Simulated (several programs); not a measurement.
# What each method gives for CaCd₂As₂ (P-3m1)

A 5-atom cell of CaCd₂As₂ started from a crystallographic database, relaxed with r2SCAN in the unnamed code, was computed with several methods. It is trigonal, P-3m1 (No. 164); a = 4.409 Å, c = 7.192 Å in the conventional setting, 24.21 Å³ an atom. Ca has 6 As at 3.06 Å; Cd has 4 As at 2.71–2.85 Å; As has 4 Cd at 2.71–2.85 Å and 3 Ca at 3.06 Å. Calculated for a static, non-magnetic cell.

```cif
data_structure
_symmetry_space_group_name_H-M 'P 1'
_symmetry_Int_Tables_number 1
_cell_length_a 4.4088
_cell_length_b 4.4088
_cell_length_c 7.1921
_cell_angle_alpha 90.000
_cell_angle_beta 90.000
_cell_angle_gamma 120.000
_cell_volume 121.07
loop_
_atom_site_label
_atom_site_type_symbol
_atom_site_fract_x
_atom_site_fract_y
_atom_site_fract_z
_atom_site_occupancy
Ca1 Ca 0.00000 0.00000 0.00000 1
Cd1 Cd 0.33333 0.66667 0.63364 1
Cd2 Cd 0.66667 0.33333 0.36636 1
As1 As 0.33333 0.66667 0.23736 1
As2 As 0.66667 0.33333 0.76264 1
```

Gaps and times are for a single point on this cell; volume and bulk modulus come from each method's own relaxation or energy curve at fixed shape, which is too stiff where a cell has free coordinates or axes. Times are rough, from shared hosts (Arm Neoverse V2), and each method has its own mesh and cell size. A dagger marks a closed or tiny gap in a crystal that DFT finds insulating: a failure of the method or a wrong SCF state. A double dagger marks a value from a curve with shape and coordinates held. PM7 (MOPAC): levels, charges or heat of formation failed a check of plausibility, so no values are given. A star marks a curve whose lowest point is an end point. PM6 (MOPAC), PM7 (MOPAC), GFN1-xTB (tblite), GFN2-xTB (tblite) treat a cluster of cells at its zone centre, which samples few k points: where these miss a band edge, the gap comes out too large for that reason alone. Gaps from k meshes are read at a limited set of points (mesh, symmetry points, PBE's band edges), so each method's own least gap may be somewhat smaller. xTB and the PM methods were fitted mostly to molecules, and can miss a solid's gap by electronvolts. Minimal bases can be far off for gaps. Times of the plane-wave rungs are withheld (a dash), since they come from other jobs, hosts and meshes; the meshes of hybrids and Hartree-Fock don't converge their gaps to the digits shown. GLLB-SC's gap includes the derivative discontinuity. G0W0 is at finite bands, cutoff and mesh. d marks a direct gap, i an indirect one (no mark: not told apart), a dash a value that wasn't computed or didn't pass its checks.

| method | kind | gap (eV) | own volume (Å³/atom) | bulk modulus (GPa) | atoms computed | processor time |
| --- | --- | --- | --- | --- | --- | --- |
| PBEsol | semilocal | – | 23.43 | – | 5 | – |
| light PBE (260 eV, its own mesh) | light plane-wave | 0.26 d | – | – | 5 | 3.3 s |
| GFN1-xTB (tblite) | tight binding | 0.09† | – | – | cluster | – |
| PBE | semilocal | 0.27 d | 24.74 | 54‡ | 5 | – |
| GFN2-xTB (tblite) | tight binding | 0.01† | – | – | cluster | – |
| PBE/SZV (CP2K) | small basis | 0.25 d | 26.56*‡ | – | 5 | – |
| PM7 (MOPAC) | semi-empirical | – | – | – | cluster | – |
| LDA | semilocal | 0.08 d | – | – | 5 | – |
| r2SCAN | semilocal | 0.77 d | 24.21 | 60‡ | 5 | – |
| PBE/DZVP (CP2K) | small basis | 0.31 d | 25.12‡ | 53‡ | 5 | – |
| G0W0@PBE (120 eV screening cutoff) | many-body | 0.69 | – | – | 5 | – |
| PBE+SOC | semilocal | 0.17 d | – | – | 5 | – |
| PBE0 | hybrid | 1.53 d | – | – | 5 | – |
| HSE06 | hybrid | 0.96 d | – | – | 5 | – |
| GLLB-SC (GPAW) | model potential | 0.85 | – | – | 5 | – |
| PM6 (MOPAC) | semi-empirical | 2.54 | – | – | cluster | – |

Against HSE06 (0.96 eV) and with closed or daggered gaps left aside, the nearest gap at the points sampled is that of GLLB-SC (GPAW) (-0.11 eV) and the farthest that of PM6 (MOPAC) (+1.58 eV). HSE06 is only a yardstick of convenience, and nearness to it can be luck.

Volumes against r2SCAN's: PBEsol -3.2 %, PBE +2.2 %.

Only the rows marked +SOC include spin-orbit coupling.
